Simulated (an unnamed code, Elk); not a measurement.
## unnamed-code LAPW against Elk on SnO$_{2}$

```yaml
crystal:
  lattice:
    - [4.73735, 0.00000, 0.00000]
    - [0.00000, 4.73735, 0.00000]
    - [0.00000, 0.00000, 3.18640]
  atoms:
    - { symbol: Sn, position: [0.00000, 0.00000, 0.00000] }
    - { symbol: Sn, position: [0.50000, 0.50000, 0.50000] }
    - { symbol: O, position: [0.30562, 0.30562, 0.00000] }
    - { symbol: O, position: [0.19438, 0.80562, 0.50000] }
    - { symbol: O, position: [0.69438, 0.69438, 0.00000] }
    - { symbol: O, position: [0.80562, 0.19438, 0.50000] }
```

Atom numbers follow the list: Sn1, Sn2, O3, O4, O5, O6.

The cell comes from COD entry 2101853, which wasn't checked; take it as a given geometry.

Spin–orbit coupling is left out, though it moves levels of the heavy atoms by tenths of an eV or more.

Levels of theory: DFT, PBE, all-electron LAPW, scalar-relativistic (unnamed code); DFT, PBE, all-electron APW+lo, Dirac cores, scalar-relativistic bands (Elk 11.2.3 with local patches).

For LAPW: a Γ-centred 4×4×6 k mesh, Fermi–Dirac smearing of 0.03 eV, basis error target 1 meV/atom, no spin polarisation. Elk uses a Γ-centred 4×4×6 k mesh, Fermi–Dirac smearing of 0.0272 eV, R·Kmax = 7.5 on the mean sphere radius, lmax = 10.

Levels are in eV from the valence-band top of each run, named by the unnamed code's filling and matched by band index.

(1) Give the gap or its absence and band levels at some symmetry points and field gradients as each program finds them.

(2) How closely do the listed levels (all under 8 eV) agree, and where least?

## Answers

(1) Gap: 1.26 eV, direct at Γ.
| quantity | unnamed code | Elk | difference |
| --- | --- | --- | --- |
| band gap (eV) | 1.256 | 1.240 | -0.016 |
| third level below zero at A (0.500, 0.500, 0.500) | -0.955 | -0.960 | -0.005 |
| highest filled level at A (0.500, 0.500, 0.500) | -0.837 | -0.839 | -0.002 |
| lowest empty level at A (0.500, 0.500, 0.500) | 4.849 | 4.838 | -0.011 |
| third level below zero at Z (0.000, 0.000, 0.500) | -1.664 | -1.662 | +0.002 |
| highest filled level at Z (0.000, 0.000, 0.500) | -1.255 | -1.258 | -0.003 |
| lowest empty level at Z (0.000, 0.000, 0.500) | 6.201 | 6.190 | -0.011 |
| third level below zero at M (0.500, 0.500, 0.000) | -1.314 | -1.328 | -0.014 |
| highest filled level at M (0.500, 0.500, 0.000) | -0.905 | -0.903 | +0.002 |
| lowest empty level at M (0.500, 0.500, 0.000) | 4.880 | 4.865 | -0.015 |
| third empty level at M (0.500, 0.500, 0.000) | 7.553 | 7.560 | +0.007 |
| Vzz at Sn1 (10²¹ V/m²; the unnamed code by crystal-made datasets) | 5.918 | 5.763 | -0.155 |
| Vzz at O3 (10²¹ V/m²; the unnamed code by crystal-made datasets) | -10.439 | -10.904 | -0.465 |

(2) On average within 7 meV; the largest difference is 15 meV, for the lowest empty level at M (0.500, 0.500, 0.000). Mesh, smearing or basis can differ between the runs, so the differences give a measure of numerical error and don't rank the programs.

Wall time of the runs with 6 atoms in the input: unnamed code (2 runs), 30 to 96 s each on 2 threads of Arm Neoverse V2. The hosts were shared, and the unnamed code was a development build.
